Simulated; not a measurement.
TiO: a faulty run and its cure

Intended: TiO, r2SCAN, plane waves and PAW. The input:

```yaml
crystal:
  lattice:
    - [5.3887603073, 1.0e-10, 0.0]
    - [-2.6943801537, 4.666803321, 0.0]
    - [0.0, 0.0, 10.5210600612]
  atoms:
    - { symbol: Ti, position: [0.3333333333, 0.6666666667, 0.25] }
    - { symbol: Ti, position: [0.6666666667, 0.3333333333, 0.75] }
    - { symbol: O, position: [0.0, 0.0, 0.0] }
    - { symbol: O, position: [0.0, 0.0, 0.5] }
basis:
  ecutwfc: 500
kpoints:
  mp_grid: { grid: [6, 6, 2] }
hamiltonian:
  xc: r2scan
scf:
  occupations: { method: gaussian, width: 0.1 }
  max_iter: 81
output:
  forces: true
  stress: true
  eigenvalues: true
```

Command:

```bash
dft run input.yaml --threads 1 --pin off --max-ram 2560MiB --backend cpu --events-out ev --progress --plain --runs-dir out
```

The program printed (HF is the Harris–Foulkes energy, dr2 the density residual in eV):

```text
band count auto-derived: 27, from the close of a first SCF at 22 (N_el = 36.0; filled up to band 18; 22 by the electrons, moments and atoms)
Pseudopotential: Ti, paw, valence charge 12, recommended cutoff 500 eV (meta_gga)
Pseudopotential: O, paw, valence charge 6, recommended cutoff 500 eV (meta_gga)
Crystal: 4 atoms, lattice volume = 264.587 Å³
Basis set: ecut = 500 eV, 6711 PW (Γ), exchange–correlation on 160×160×320 points (64 copies of the dense FFT grid, shifted against one another)
Bands: 22, of which v1, the nominal top of the filled ones, is band 18 counted from 1 (17 counted from 0)
Symmetry: 24 space group operations
Space group: P63/mmc (ITA 194), of the structure as read, at distance tolerance 6.4e-5 Å
k-points: 14 of 72
PAW frozen core: Ti, regenerated for the run's functional (the file was generated under x = pbe(κ = 0.804, μ = 0.2195), c = pbe(β = 0.0667))
PAW frozen core: O, regenerated for the run's functional (the file was generated under x = pbe(κ = 0.804, μ = 0.2195), c = pbe(β = 0.0667))
Initial density: superposition of atomic densities, corrected by the library's trained network
SCF iter   1: HF=-6124.543001 eV  Δρ=5.68e-2  dr2=1.69e1  dr2_τ=6.94e-1
SCF iter   2: HF=-6129.357801 eV  Δρ=2.60e-1  dr2=3.75e2  dr2_τ=1.57e1  recentre
SCF iter   3: HF=-6124.452443 eV  Δρ=5.35e-2  dr2=1.33e1  dr2_τ=1.79e-1
SCF iter   4: HF=-6124.130874 eV  Δρ=3.57e-2  dr2=7.13e0  dr2_τ=1.79e-1
   ...
SCF iter  19: HF=-6123.912145 eV  Δρ=4.65e-5  dr2=2.27e-6  dr2_τ=4.64e-7
SCF iter  20: HF=-6123.912145 eV  Δρ=2.42e-5  dr2=7.04e-7  dr2_τ=3.59e-8
SCF iter  21: F=-6123.912145 eV  HF=-6123.912145 eV  Δρ=4.25e-6  dr2=2.70e-8  dr2_τ=2.97e-9
SCF 1, on 22 bands, converged in 21 iterations: F = -6123.912145 eV; the run's SCF on all bands comes behind
The result of the SCF on 22 bands, without a stress, told ahead of the SCF on all bands, whose result is the run's:
SCF converged after 21 iterations
Free energy (F): -6123.912145 eV
E sigma→0 (E₀):  -6123.827307 eV
Entropy (-TS):   -0.169676 eV (-42.419 meV/atom)
Fermi energy:    -1.475812 eV
--- Forces (eV/Å), atoms counted from 1 ---
  atom   1  Ti     0.00000000     0.00000000     0.00000000
  atom   2  Ti    -0.00000000    -0.00000000     0.00000000
  atom   3  O      0.00000000    -0.00000000    -0.00000000
  atom   4  O     -0.00000000    -0.00000000     0.00000000
```

Problem. The run converged, but its numbers aren't those of the intended crystal and state. Why?

Solution. The fault is lattice vectors in bohr read as angstrom. Every length is 1.89 times too long, so the atoms are nearly free. The cure is the vectors in angstrom.

The change to the input (which also takes the mesh and iteration limit of the reference run):

```diff
 crystal:
   lattice:
-    - [5.3887603073, 1.0e-10, 0.0]
-    - [-2.6943801537, 4.666803321, 0.0]
-    - [0.0, 0.0, 10.5210600612]
+    - [2.8516080131, 0.0, 0.0]
+    - [-1.4258040066, 2.469564981, 0.0]
+    - [0.0, 0.0, 5.567503]
 kpoints:
-  mp_grid: { grid: [6, 6, 2] }
+  mp_grid: { grid: [18, 18, 8] }
 scf:
-  max_iter: 81
```

Result of the mended run: a pressure of -5.33 GPa, no gap. The faulty run's energy lay 6.92 eV per atom higher.

The mended run took 22 s on 1 thread of Arm Neoverse V2, with other jobs on the host, peak memory 0.53 GiB.

This form isn't the usual stable structure of the compound.